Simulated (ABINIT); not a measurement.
The system is LaBi.

```
CELL_PARAMETERS angstrom
0.00000 3.28250 3.28250
3.28250 0.00000 3.28250
3.28250 3.28250 0.00000
ATOMIC_POSITIONS crystal
Bi 0.50000 0.50000 0.50000
La 0.00000 0.00000 0.00000
```

Base run:

- Program: ABINIT 10.8.3 (patched build)
- Functional: WC
- Potentials or basis: JTH PAW PBE v2.0
- Cutoff: 680 eV
- k mesh: 7 × 7 × 7
- Occupations: fermi-dirac, width 0.05 eV
- Spin: no spin polarisation

Its results: band gap on the k mesh none (metal or under the smearing width); pressure -0.2 GPa.

**Question.** After a change of settings the same cell gave: band gap on the k mesh none (metal or under the smearing width); pressure 2.0 GPa. Which change was it?
A. functional from WC to rPW86PBE
B. functional from WC to LDA; potentials or basis from JTH PAW PBE v2.0 to JTH PAW LDA v2.0 sp; valence electrons from 26 to 16
C. functional from WC to PW91
D. functional from WC to HCTH407

**Answer.** C.

PW91 binds less tightly than WC, so the same cell stands under more pressure.

Caveats: the PAW data sets were made with another functional, which shifts forces and pressure a little; spin-orbit coupling is left out, which moves the levels of the heavy elements.

Run times: 11 timed runs behind this (inputs of 2 atoms) took 18 s to 6.6 min of wall time each (median 4.5 min), on one thread of Arm Neoverse V2. For example: PBE single point (2 runs), 18 to 28 s each; rPW86PBE band structure, 6.6 min. The times give a sense of scale, and aren't a controlled comparison. The hosts were shared, so the times are rough.
